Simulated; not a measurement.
input.yaml

```yaml
crystal:
  lattice:
    - [3.4317163563, 0.0, 0.0]
    - [-1.7158581781, 2.9719535431, 0.0]
    - [0.0, 0.0, 24.5561890907]
  atoms:
    - { symbol: Ta, position: [0.0, 0.0, 0.25] }
    - { symbol: Ta, position: [0.0, 0.0, 0.75] }
    - { symbol: Ta, position: [0.0, 0.0, 0.0] }
    - { symbol: Ta, position: [0.0, 0.0, 0.5] }
    - { symbol: Se, position: [0.6666666667, 0.3333333333, 0.1818853158] }
    - { symbol: Se, position: [0.3333333333, 0.6666666667, 0.6818853158] }
    - { symbol: Se, position: [0.6666666667, 0.3333333333, 0.3181146842] }
    - { symbol: Se, position: [0.3333333333, 0.6666666667, 0.8181146842] }
    - { symbol: Se, position: [0.3333333333, 0.6666666667, 0.0681235306] }
    - { symbol: Se, position: [0.6666666667, 0.3333333333, 0.5681235306] }
    - { symbol: Se, position: [0.3333333333, 0.6666666667, 0.4318764694] }
    - { symbol: Se, position: [0.6666666667, 0.3333333333, 0.9318764694] }
basis:
  ecutwfc: 420
kpoints:
  mp_grid: { grid: [12, 12, 2] }
  band_path:
    path:
      - [[0.0, 0.0, 0.0], [0.5, 0.0, 0.0], [0.33333333, 0.33333333, 0.0], [0.0, 0.0, 0.0], [0.0, 0.0, 0.5], [0.5, 0.0, 0.5], [0.33333333, 0.33333333, 0.5], [0.0, 0.0, 0.5]]
      - [[0.5, 0.0, 0.5], [0.5, 0.0, 0.0]]
      - [[0.33333333, 0.33333333, 0.5], [0.33333333, 0.33333333, 0.0]]
    npoints: 10
hamiltonian:
  xc: pbesol
scf:
  occupations: { method: gaussian, width: 0.1 }
  n_extra_bands: 30
output:
  forces: true
  stress: true
  eigenvalues: true
  populations: true
  dos: { projected: true, de: 0.02, nscf_kmesh: { grid: [18, 18, 3] } }
  bader: false
  write_density: true
  write_potential: true
  elf: true
  volumetric_format: npy
```

Launched with
```bash
dft run input.yaml --threads 2 --pin off --max-ram 5120MiB --backend cpu --events-out ev --progress --plain --runs-dir out
```

All numbers below come from an electronic-structure code, DFT PBEsol, scalar-relativistic, plane waves, PAW.

From the run's log, abridged (final results; tables in files aren't shown):

```
SCF 1 converged in 7 iterations: F = -82629.664644 eV  dr2 = 4.70e-8
SCF converged after 7 iterations
Free energy (F): -82629.664644 eV
Harris-Foulkes:  -82629.664644 eV  (|F-HF|=3.66e-8)
Internal energy: -82629.619975 eV  (E = F + TS)
E sigma→0 (E₀):  -82629.642310 eV
Entropy (-TS):   -0.044669 eV (-3.722 meV/atom)
Fermi energy:    12.182131 eV
--- Per-component energies (eV) ---
  E_band       = -3365.711041
  E_kinetic    = 2416.623191
  E_local      = -21096.859537  (includes V_loc(G=0)·N_el)
  E_nonlocal   = -4672.593694
  E_hartree    = 10155.645897
  E_xc         = -1698.318272
  E_vxc        = -1604.952056  (∫ρ·V_xc dr)
  E_paw        = -48033.001340  (= ΣΔE_a)
  E_vpaw       = 1280.783444  (= ΣTr[D̂ρ^β])
  E_aug_tail   = -0.004056  (compensation charges beyond the density's cutoff)
  E_ewald      = -19710.034355
  E_core_change = 8.922189  (= ΣΔE_core)
  E_smearing   = -0.044669  (= −TS)
--- Forces (eV/Å), atoms counted from 1 ---
  atom   1  Ta     0.00000000     0.00000000     0.00000000
  atom   2  Ta     0.00000000     0.00000000     0.00000000
  atom   3  Ta     0.00000000     0.00000000     0.00000000
  atom   4  Ta     0.00000000     0.00000000     0.00000000
  atom   5  Se     0.00000000     0.00000000     0.23355928
  atom   6  Se     0.00000000     0.00000000     0.23355928
  atom   7  Se     0.00000000     0.00000000    -0.23355928
  atom   8  Se     0.00000000     0.00000000    -0.23355928
  atom   9  Se     0.00000000     0.00000000    -0.20891752
  atom  10  Se     0.00000000     0.00000000    -0.20891752
  atom  11  Se     0.00000000     0.00000000     0.20891752
  atom  12  Se     0.00000000     0.00000000     0.20891752
--- Stress (GPa, compression-positive) ---
       -1.010679       0.000000       0.000000
        0.000000      -1.010679       0.000000
        0.000000       0.000000      -0.900065
  P = ⅓ Tr σ = -0.9738 GPa (-9.738 kbar)
--- Band table (eV; the first three rows and the last of 38) ---
  k-point 0: bands = ["-56.4143", "-56.4143", "-55.7529", "-55.7529", "-35.6644", "-35.6644", "-35.6644", "-35.6644", "-35.6641", "-35.6641", "-35.6641", "-35.6641", "-35.6560", "-35.6560", "-35.6560", "-35.6560", "-35.6558", "-35.6558", "-35.6558", "-35.6558", "-35.6551", "-35.6551", "-35.6548", "-35.6548", "-35.1277", "-35.1277", "-35.1277", "-35.1277", "-35.1270", "-35.1270", "-35.1270", "-35.1270", "-35.1184", "-35.1184", "-35.1184", "-35.1184", "-35.1178", "-35.1178", "-35.1178", "-35.1178", "-35.1155", "-35.1155", "-35.1134", "-35.1134", "-22.8794", "-22.8794", "-22.8616", "-22.8616", "-22.8616", "-22.8616", "-22.2684", "-22.2684", "-22.1845", "-22.1845", "-22.1845", "-22.1845", "-2.63 ...
  k-point 1: bands = ["-56.4143", "-56.4143", "-55.7529", "-55.7529", "-35.6644", "-35.6644", "-35.6644", "-35.6644", "-35.6641", "-35.6641", "-35.6641", "-35.6641", "-35.6560", "-35.6560", "-35.6560", "-35.6560", "-35.6558", "-35.6558", "-35.6558", "-35.6558", "-35.6551", "-35.6551", "-35.6548", "-35.6548", "-35.1277", "-35.1277", "-35.1277", "-35.1277", "-35.1270", "-35.1270", "-35.1270", "-35.1270", "-35.1184", "-35.1184", "-35.1184", "-35.1184", "-35.1178", "-35.1178", "-35.1178", "-35.1178", "-35.1155", "-35.1155", "-35.1134", "-35.1134", "-22.8794", "-22.8794", "-22.8616", "-22.8616", "-22.8616", "-22.8616", "-22.2684", "-22.2684", "-22.1845", "-22.1845", "-22.1845", "-22.1845", "-2.61 ...
  k-point 2: bands = ["-56.4137", "-56.4137", "-55.7523", "-55.7523", "-35.6644", "-35.6644", "-35.6644", "-35.6644", "-35.6641", "-35.6641", "-35.6640", "-35.6640", "-35.6561", "-35.6561", "-35.6559", "-35.6559", "-35.6558", "-35.6558", "-35.6557", "-35.6557", "-35.6550", "-35.6550", "-35.6547", "-35.6547", "-35.1276", "-35.1276", "-35.1275", "-35.1275", "-35.1271", "-35.1271", "-35.1269", "-35.1269", "-35.1184", "-35.1184", "-35.1184", "-35.1184", "-35.1179", "-35.1179", "-35.1178", "-35.1178", "-35.1154", "-35.1154", "-35.1133", "-35.1133", "-22.8770", "-22.8770", "-22.8760", "-22.8760", "-22.8651", "-22.8651", "-22.2653", "-22.2653", "-22.1996", "-22.1996", "-22.1879", "-22.1879", "-2.54 ...
  k-point 37: bands = ["-56.4043", "-56.4043", "-55.7428", "-55.7428", "-35.6648", "-35.6648", "-35.6641", "-35.6641", "-35.6641", "-35.6641", "-35.6634", "-35.6634", "-35.6553", "-35.6553", "-35.6553", "-35.6553", "-35.6552", "-35.6552", "-35.6551", "-35.6551", "-35.6536", "-35.6536", "-35.6536", "-35.6536", "-35.1272", "-35.1272", "-35.1266", "-35.1266", "-35.1259", "-35.1259", "-35.1259", "-35.1259", "-35.1187", "-35.1187", "-35.1181", "-35.1181", "-35.1180", "-35.1180", "-35.1179", "-35.1179", "-35.1141", "-35.1141", "-35.1119", "-35.1119", "-23.0147", "-23.0147", "-23.0147", "-23.0147", "-22.8260", "-22.8260", "-22.3531", "-22.3531", "-22.3238", "-22.3238", "-22.2149", "-22.2149", "-0.6 ...
--- Löwdin populations: 12 sites ---
  site symbol q [e]
     0     Ta     12.5450
     1     Ta     12.5450
     2     Ta     12.5316
     3     Ta     12.5316
     4     Se     16.1688
     5     Se     16.1688
     6     Se     16.1688
     7     Se     16.1688
     8     Se     16.1137
     9     Se     16.1137
    10     Se     16.1137
    11     Se     16.1137
  spilling = 0.003981 (of n_electrons = 180.000000)
```

Self-consistency was reached.

It took 2.4 min on 2 threads of Arm Neoverse V2 (shared host), peak memory 1.9 GiB.

Spin–orbit coupling is left out, which can shift energies with elements as heavy as these. The cell holds layers, and where no dispersion correction was added their binding is poorly described.